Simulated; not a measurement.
# Cu3Pd, one cell by several methods

```
Cu Pd
1.0
     3.69700    0.03697    0.03697
     0.03697    3.69700    0.03697
     0.03659    0.03659    3.65900
Cu Pd
3 1
Direct
  0.00000 0.50000 0.50000
  0.50000 0.00000 0.50000
  0.50000 0.50000 0.00000
  0.00000 0.00000 0.00000
```

Atom numbers follow the list: Cu1, Cu2, Cu3, Pd4.

The cell comes from COD entry 1525112, which wasn't checked; take it as a given geometry. The listed cell was then made from it by scaling, straining or moving an atom.

Spin polarisation is left out, and whether a magnetic state lies lower isn't shown here.

Levels of theory: DFT, PBEsol, PAW with the program's default frozen-core files, scalar-relativistic; DFT, PBEsol, all-electron PAW with datasets made for the crystal, scalar-relativistic; DFT, PBEsol, all-electron LAPW, scalar-relativistic.

For PAW: a Γ-centred 11×11×11 k mesh, Fermi–Dirac smearing of 0.05 eV, cutoff 420 eV, no spin polarisation; the PAW files were made with PBE, and the program remakes their frozen cores for this functional. The crystal-made all-electron datasets (AE datasets) take a cutoff of 300 eV at this cell. LAPW targets a basis error of 1 meV/atom. The runs share mesh, smearing and spin set-up. Plane-wave (PAW) pressures include the program's estimate of the Pulay term.

Stress and pressure are positive in compression.

The change that made this cell: equal xy, yz and zx engineering shear strains of +2 %.

No spin–orbit coupling: at heavy atoms the gradients can be off by tens of per cent for that reason.

In a metal, gradients converge slowly with the k mesh: the values move by tens of per cent from one mesh to another, at times in sign, so only the comparison on one mesh counts.

| quantity | PAW | AE datasets | LAPW |
| --- | --- | --- | --- |
| pressure (GPa) | -3.81 | -3.82 | -3.82 |
| stress xx (GPa) | -4.00 | -4.01 | -4.01 |
| stress zz (GPa) | -3.43 | -3.44 | -3.44 |
| stress yz (GPa) | -1.61 | -1.61 | -1.61 |
| stress xz (GPa) | -1.61 | -1.61 | -1.61 |
| stress xy (GPa) | -1.49 | -1.48 | -1.48 |
| largest principal field gradient Vzz at Cu1 (10²¹ V/m²) | 2.56 | 2.60 | – |
| largest principal field gradient Vzz at Cu3 (10²¹ V/m²) | 2.51 | 2.55 | – |

PAW's pressure differs from the LAPW value by about 0.01 GPa or less. Datasets made for the crystal and LAPW share parts of one code, so their agreement isn't an independent check.

Run times: 3 timed runs behind this (inputs of 4 atoms) took 27 s to 4.1 min of wall time each, on one thread of Intel Xeon 6975P-C (Granite Rapids). Launch command: `dft run input.yaml --threads 1 --pin off --max-ram 4096MiB --backend cpu --events-out ev --progress --plain --runs-dir out`. The hosts were shared, and the program was a development build.
